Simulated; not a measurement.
Levels of theory for Ca₃BiN (Pm-3m)

All numbers come from an electronic-structure code. Calculated for a static, non-magnetic cell.

Ca₃BiN (Pm-3m) from a database of computed structures, relaxed with r2SCAN. The symmetry is Pm-3m (No. 221, cubic); a = 4.886 Å in the conventional setting, 23.33 Å³ an atom. Ca is surrounded by 2 N at 2.44 Å and 4 Bi at 3.45 Å; Bi is surrounded by 12 Ca at 3.45 Å; N is surrounded by 6 Ca at 2.44 Å.

```
CELL_PARAMETERS angstrom
4.88588 0.00000 0.00000
0.00000 4.88588 0.00000
0.00000 0.00000 4.88588
ATOMIC_POSITIONS crystal
Ca 0.50000 0.00000 0.50000
Ca 0.00000 0.50000 0.50000
Ca 0.50000 0.50000 0.00000
Bi 0.00000 0.00000 0.00000
N 0.50000 0.50000 0.50000
```

Relaxed lattice by functional, symmetry kept:
```tsv
functional	k mesh	a (Å)	volume (Å³/atom)
PBE	6×6×6	4.912	23.70
r2SCAN	6×6×6	4.886	23.33
PBEsol	6×6×6	4.845	22.75
LDA	6×6×6	4.780	21.84
```

On this one geometry the levels give:
```tsv
level	k mesh	gap (eV)	kind	edges	least direct gap (eV)	rough cost
LDA	6×6×6	0.34	direct	Γ	0.34	5 core-seconds
PBE	6×6×6	0.37	direct	Γ	0.37	9 core-seconds
PBE+SOC	6×6×6	0.02	direct	Γ	0.02	40 core-seconds
r2SCAN	6×6×6	0.73	direct	Γ	0.73	10 core-seconds
r2SCANh	4×4×4	1.21	direct	Γ	1.21	2.5 core-minutes
HSE06	4×4×4	1.06	direct	Γ	1.06	110 core-seconds
DDH-PBE0	4×4×4	0.77	direct	Γ	0.77	2.5 core-minutes
PBE0	4×4×4	1.67	direct	Γ	1.67	110 core-seconds
```
PBE, PBE+SOC: smearing of 0.02 eV; the others have fixed occupations.
Wave cutoffs: 420 eV, 500 eV (r2SCAN, r2SCANh). Gaps under 0.1 eV (PBE+SOC) can't be told from a closed one: the bands may be in normal order or already inverted, which a gap's size doesn't show.
Costs come from shared machines and give only the order; PBE's includes the band path. The runs had 4 threads of Arm Neoverse V2 (shared host).

HSE06 gives a direct gap of 1.06 eV at Γ. Spin-orbit coupling changes the PBE gap by -0.350 eV, to 0.02 eV.

r2SCAN covers 52 % of the step from PBE to HSE06, while HSE06 needs about 11 times r2SCAN's rough cost (on a coarser mesh). Spin-orbit coupling moves PBE's least or direct gap by up to 0.350 eV, so it has to be included where a tenth of an eV counts. All these functionals give a gap of the same kind, direct.

PBE (ground state on 4×4×4): ε∞: 12.71 in all directions. Born charges, averaged over directions: Ca +2.50, Bi -3.16, N -4.33 e.

Only the levels marked +SOC include spin-orbit coupling.
